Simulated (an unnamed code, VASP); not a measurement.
# Two plane-wave programs on CuI (pbesol)

```
Cu I
1.0
     0.00000    2.96958    2.96958
     2.96958    0.00000    2.96958
     2.96958    2.96958    0.00000
Cu I
1 1
Cartesian
  1.4848 1.4848 1.4848
  0.0000 0.0000 0.0000
```

Alike in both runs: functional PBEsol; k mesh 8 × 8 × 8; occupations gaussian, width 0.02 eV; no spin polarisation.

The unnamed code relaxed the structure, and its values are those at the end. VASP's run is a single point on that final structure, the one shown.

```csv
,VASP,unnamed code
version,VASP 6.6.1,unnamed code
potentials or method,"VASP PAW PBE potentials, release 64 (Cu, I)","scalar-relativistic, plane waves, PAW"
plane-wave cutoff (eV),520,420
valence electrons in the cell,18,36
```

```csv
,VASP,unnamed code,unnamed code less VASP
gap on the k mesh at the Fermi level (eV),1.20,1.17,-0.024
least direct gap on the mesh (eV),1.20,1.17,-0.024
pressure (GPa),0.1,0.0,-0.13
```

The two sets of potentials don't hold the same shells in valence.

Caveats: the PAW data sets were made with another functional, which shifts forces and pressure a little (VASP); spin-orbit coupling is left out, which moves the levels of the heavy elements. PBEsol gaps usually lie below the measured ones, often by a third to a half.

Cost of the runs:

|  | unnamed code | VASP |
| --- | --- | --- |
| wall time | 12 s | not given |
| run on | 1 thread | 1 core |
| processor | Intel Xeon 6975P-C (Granite Rapids) | Intel Xeon Platinum 8488C (Sapphire Rapids) |
| launch command | `dft run input.yaml --threads 1 --pin off --max-ram 3072MiB --backend cpu --events-out ev --progress --plain --runs-dir out` | `mpirun -np 1 vasp_std > vasp.out` |

Each time is that of a single run on a shared host, so it is rough. The unnamed code's time covers its whole relaxation, of 3 steps. The unnamed code was a development build. These times show the scale of the cost.
